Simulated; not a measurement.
# SrHfO3 (Pm-3m): equation of state with a fit

Where is the equilibrium volume of SrHfO3 (Pm-3m), and how stiff is it? Aim: an equation of state with a fit, for SrHfO3 (Pm-3m), run from a script.

Computed with an electronic-structure code, driven from Python. Level of theory: DFT PBEsol, plane waves, PAW.

### 1 The structure

It takes space group Pm-3m (No. 221, cubic). Conventional cell: a = 4.114 Å, b = 4.114 Å, c = 4.114 Å, α = 90.00°, β = 90.00°, γ = 90.00°. Around Sr (site symmetry m-3m) lie 12 O at 2.91 Å. Around Hf (site symmetry m-3m) lie 6 O at 2.06 Å. Around O (site symmetry 4/mmm) lie 2 Hf at 2.06 Å and 4 Sr at 2.91 Å.

No structure file is read: the coordinates are typed or built in the script.

### 2 Script

File srhfo3.py:

```python
"""Equation of state of SrHfO3."""

import dft as az
from ase.eos import EquationOfState
from ase.units import GPa
import numpy as np

vectors0 = np.array([
    [4.1138, 0.0, 0.0],
    [0.0, 4.1138, 0.0],
    [0.0, 0.0, 4.1138],
])
sites = [
    ("Sr", [0.5, 0.5, 0.5]),
    ("Hf", [0.0, 0.0, 0.0]),
    ("O", [0.5, 0.0, 0.0]),
    ("O", [0.0, 0.5, 0.0]),
    ("O", [0.0, 0.0, 0.5]),
]


def make_crystal(cell):
    crystal = az.Crystal(lattice=az.Lattice.of(cell))
    for symbol, position in sites:
        crystal = crystal.atom(symbol, position)
    return crystal


def main() -> None:
    # uniform scaling of the cell
    volumes, energies, pressures = [], [], []
    for scale in np.linspace(0.94, 1.06, 7):
        cell = vectors0 * scale ** (1 / 3)
        calculation = make_crystal(cell).calculation()
        calculation = calculation.functional(az.Functional.PBESOL)
        calculation = calculation.basis(18 * az.Ha, xc_grid=3)
        calculation = calculation.occupations("Fixed")
        calculation = calculation.scf(tolerance=1e-08).kpoints(4, 4, 4)
        calculation = calculation.stress()
        rep = calculation.run(threads=1, pin="off").report
        volumes.append(abs(np.linalg.det(cell)) / len(sites))
        energies.append(rep["free_energy_ev"] / len(sites))
        pressures.append(np.trace(rep["stress_gpa"]) / 3)
        print(f"V = {volumes[-1]:8.4f} A^3/atom  F = {energies[-1]:.5f} eV/atom  P = {pressures[-1]:8.3f} GPa")

    eos = EquationOfState(volumes, energies, eos="sj")
    v0, e0, bulk = eos.fit()
    print(f"V0 = {v0:.4f} A^3/atom, E0 = {e0:.5f} eV/atom, B = {bulk / GPa:.1f} GPa")
    eos.plot("eos.png")


if __name__ == "__main__":
    main()
```

### 3 The calls as engine input

The engine receives this input (first run):

```yaml
crystal:
  lattice:
    - [4.029821334034077, 0.0, 0.0]
    - [0.0, 4.029821334034077, 0.0]
    - [0.0, 0.0, 4.029821334034077]
  atoms:
    - { symbol: Sr, position: [0.5, 0.5, 0.5] }
    - { symbol: Hf, position: [0.0, 0.0, 0.0] }
    - { symbol: O, position: [0.5, 0.0, 0.0] }
    - { symbol: O, position: [0.0, 0.5, 0.0] }
    - { symbol: O, position: [0.0, 0.0, 0.5] }
basis:
  ecutwfc: 489.804952427784
  xc_grid: 3
kpoints:
  mp_grid:
    grid: [4, 4, 4]
hamiltonian:
  xc: pbesol
scf:
  convergence:
    dr2_threshold: 1.0e-08
  occupations:
    method: fixed
output:
  stress: true
```

### 4 Running it

On the command line:

```
$ python srhfo3.py
```

The program printed:

```text
DeckWarning: output.stress: scf.convergence.dr2_threshold = 1e-8 eV is looser than the 5e-10 eV advised for a printed stress (1e-10 eV for each atom of the cell: 5). What an SCF threshold leaves in a stress goes as its square root, and in the free energy as [...]
V =  13.0884 A^3/atom  F = -4156.37366 eV/atom  P =   10.892 GPa
V =  13.3669 A^3/atom  F = -4156.38873 eV/atom  P =    6.524 GPa
V =  13.6454 A^3/atom  F = -4156.39660 eV/atom  P =    2.599 GPa
V =  13.9239 A^3/atom  F = -4156.39799 eV/atom  P =   -0.926 GPa
V =  14.2023 A^3/atom  F = -4156.39358 eV/atom  P =   -4.095 GPa
V =  14.4808 A^3/atom  F = -4156.38394 eV/atom  P =   -6.943 GPa
V =  14.7593 A^3/atom  F = -4156.36961 eV/atom  P =   -9.503 GPa
V0 = 13.8477 A^3/atom, E0 = -4156.39822 eV/atom, B = 171.1 GPa
```

(Warnings from the package without file and line, shortened.)

Wall time 17 s (1 thread, shared host).

### 5 What changed from run to run

The engine's inputs for some of the other runs:

Run 3, against run 1:

```diff
@@ -3,3 +3,3 @@
-    - [4.029821334034077, 0.0, 0.0]
-    - [0.0, 4.029821334034077, 0.0]
-    - [0.0, 0.0, 4.029821334034077]
+    - [4.086189772114636, 0.0, 0.0]
+    - [0.0, 4.086189772114636, 0.0]
+    - [0.0, 0.0, 4.086189772114636]
```

Run 6, against run 1:

```diff
@@ -3,3 +3,3 @@
-    - [4.029821334034077, 0.0, 0.0]
-    - [0.0, 4.029821334034077, 0.0]
-    - [0.0, 0.0, 4.029821334034077]
+    - [4.167935155435446, 0.0, 0.0]
+    - [0.0, 4.167935155435446, 0.0]
+    - [0.0, 0.0, 4.167935155435446]
```

Run 7, against run 1:

```diff
@@ -3,3 +3,3 @@
-    - [4.029821334034077, 0.0, 0.0]
-    - [0.0, 4.029821334034077, 0.0]
-    - [0.0, 0.0, 4.029821334034077]
+    - [4.194483228880514, 0.0, 0.0]
+    - [0.0, 4.194483228880514, 0.0]
+    - [0.0, 0.0, 4.194483228880514]
```

Lines on the test bed's own set-up are left out of the output.

### 6 Run by run

From the records of these 7 runs:

```
run  volume (Å³/atom)  energy from run 4 (meV/atom)  pressure (GPa)  gap on the mesh (eV)  SCF cycles  CPU time (s)
  1            13.088                         24.33           10.89                  3.81           8           1.9
  2            13.367                          9.26            6.52                  3.77           8           1.7
  3            13.645                          1.40            2.60                  3.74           8           1.7
  4            13.924                          0.00           -0.93                  3.71           8           1.7
  5            14.202                          4.41           -4.09                  3.67           8           1.7
  6            14.481                         14.05           -6.94                  3.63           8           1.8
  7            14.759                         28.38           -9.50                  3.60           8           1.8
```

### 7 Outcome

| quantity | value |
| --- | --- |
| runs compared | 7 |
| range of energy | 28.38 meV/atom |
| lowest point, volume (Å³/atom) | 13.924 |
| equilibrium volume (fit) | 13.85 Å³/atom |
| bulk modulus (fit) | 171 GPa |

In words: A third-order Birch-Murnaghan fit through the 7 points (the script's own form differs a little) has its minimum at 13.85 Å³ an atom, 0.5 % below the typed cell, with a bulk modulus of 171 GPa and dB/dP = 4.3. From that minimum the energy rises by 24.6 meV an atom on the compressed side and 28.6 meV on the expanded side. Notes:
- The run is spin-unpolarised.
- Pressure is positive in compression.
- Spin-orbit coupling, which matters for elements this heavy, is left out.
